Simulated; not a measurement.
# Ta$_{2}$O$_{5}$: do energies and stresses tell the same story?

Method: DFT PBE, scalar-relativistic, plane waves, PAW.

Settings: cutoff 420 eV, Γ-centred mesh 10×10×6 on the computed 7-atom cell, Gaussian smearing of 0.02 eV; no spin polarisation.

Relaxed cell: Pmmm, a = 3.692 Å, b = 3.884 Å, c = 6.525 Å, α = 90.00°, β = 90.00°, γ = 90.00°, 7 atoms in the primitive cell. Whether it is the stable form of this composition wasn't checked.

Energies at zero smearing and pressures from the stress tensor, at volumes with shape and atoms relaxed:
```csv
V (Å³/atom),E − E(first) (meV/atom),P (GPa)
11.765,0.00,33.06
12.166,-69.30,22.60
12.567,-114.48,13.79
12.968,-139.34,6.33
13.369,-147.01,0.00
13.770,-140.19,-5.33
14.171,-121.26,-9.77
14.706,-80.52,-14.49
```

**Question.** Check P = −dE/dV between neighbouring volumes, and get the bulk modulus from the pressures alone.

**Answer.** With 1 eV/Å³ = 160.2 GPa:
| middle V (Å³/atom) | −ΔE/ΔV (GPa) | mean P (GPa) |
| --- | --- | --- |
| 11.965 | 27.684 | 27.829 |
| 12.366 | 18.050 | 18.194 |
| 12.767 | 9.930 | 10.058 |
| 13.168 | 3.063 | 3.163 |
| 13.569 | -2.723 | -2.665 |
| 13.971 | -7.562 | -7.547 |
| 14.438 | -12.206 | -12.127 |

The two differ by 0.15 GPa at most. The mean of two end pressures misses the average over a step by about ΔV² P″/12, up to 0.14 GPa here; with that taken off 0.05 GPa remains, from the finite cutoff, the mesh or the relaxation's tolerance. Around V = 13.369 Å³/atom, the two neighbours give B = −V ΔP/ΔV = 13.369 × 11.66 / 0.802 = 194.3 GPa, against B0 = 191.4 GPa from the Birch–Murnaghan fit of the energies.

Spin–orbit coupling is left out, which can shift energies with elements as heavy as these.

Cost: 9 runs of about 19 core-minutes in all, on Arm Neoverse V2 (shared hosts).